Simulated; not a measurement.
A crystal relaxed with r2SCAN has space group I4/mmm (No. 139) and a = 3.571 Å, c = 12.505 Å.

```csv
atom,site,x,y,z
Ca,4e,0.0000,0.0000,0.3369
Zn,2a,0.0000,0.0000,0.0000
Xx,4e,0.0000,0.0000,0.1455
```

The r2SCAN gap is indirect, 1.01 eV (M to k = (0.253, -0.255, 0.255)), below the direct gap of 1.36 eV at Γ. The HSE06 gap is indirect, 1.65 eV (M to k = (0.253, -0.255, 0.255)), below the direct gap of 1.97 eV at Γ. PBE0 gives an indirect gap of 2.35 eV, from M to k = (0.253, -0.255, 0.255); the least direct gap is 2.66 eV at Γ. Meshes: r2SCAN 10×10×10, HSE06 6×6×6, PBE0 6×6×6.

Question: Which element is Xx?
A. Sb
B. N
C. P
D. Bi

Answer: B. Xx is N: a 5-atom cell of Ca2ZnN2 started from a crystallographic database. Around Ca lie 5 N at 2.39–2.53 Å; around Zn lie 2 N at 1.82 Å; around N lie 1 Zn at 1.82 Å and 5 Ca at 2.39–2.53 Å.

(Simulation; spin polarisation is off.)

Where an edge lies off the special points, it is a point of the mesh or the k point where a search put PBE's edge or least direct gap, reused for the other functionals, whose own edges may lie a little apart.

Coordinates of k points refer to the reciprocal vectors of the primitive cell of the runs.

Cost: 7 timed runs behind this (inputs of 5 atoms) took 8.5 s to 2.1 min of wall time each (median 31 s), on 2 threads of AMD EPYC 7R13 (Zen 3), plus one NVIDIA H100 GPU for 2 of the runs. The hosts were shared with other jobs. The program was a development build.
